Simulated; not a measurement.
## MgRh: distorted cells

The calculation used DFT PBE, scalar-relativistic, plane waves, PAW.

Plane waves to 420 eV, a k mesh through Γ of 14×14×14 on the computed 2-atom cell and Gaussian smearing (0.10 eV); no spin polarisation.

Reference cell:

```yaml
crystal:
  lattice:
    - [3.09920, 0.00000, 0.00000]
    - [0.00000, 3.09920, 0.00000]
    - [0.00000, 0.00000, 3.09920]
  atoms:
    - { symbol: Mg, position: [0.00000, 0.00000, 0.00000] }
    - { symbol: Rh, position: [0.50000, 0.50000, 0.50000] }
```

Each variant moves atoms of this cell by the vectors given, if any (Å), and then applies a symmetric strain (tensor components, Cartesian axes). The reference cell isn't relaxed at this level. Energies are per atom at zero smearing, counted from the lowest variant. Pressure is positive in compression.

1. strain (xx yy zz yz xz xy, %) -3.73 -3.73 -3.73 0.00 0.00 0.00
2. strain (xx yy zz yz xz xy, %) 1.92 1.92 1.92 0.00 0.00 0.00
3. strain (xx yy zz yz xz xy, %) -2.77 -2.77 -2.77 0.00 0.00 0.00
4. strain (xx yy zz yz xz xy, %) -0.76 -0.76 -0.76 0.00 0.00 0.00

```csv
result,ΔE (meV/atom),P (GPa)
A,106.9,21.32
B,60.9,15.58
C,0.0,-3.73
D,4.9,5.76
```

(1) Which variant gave which result?

Results:

(1) A is 1, B is 3, C is 2, D is 4. The pressure falls as the cell grows: from the smallest volume to the largest the variants are 1, 3, 4, 2.

Timing: 4 timed runs behind this (PBE single point; inputs of 2 atoms) needed 2.7 to 4.2 s of wall time each, on one thread (processor not recorded). Launch command: `dft run input.yaml --threads 1 --pin off --max-ram 1331MiB --backend cpu --events-out ev --progress --plain --runs-dir out`. The program was a development build.
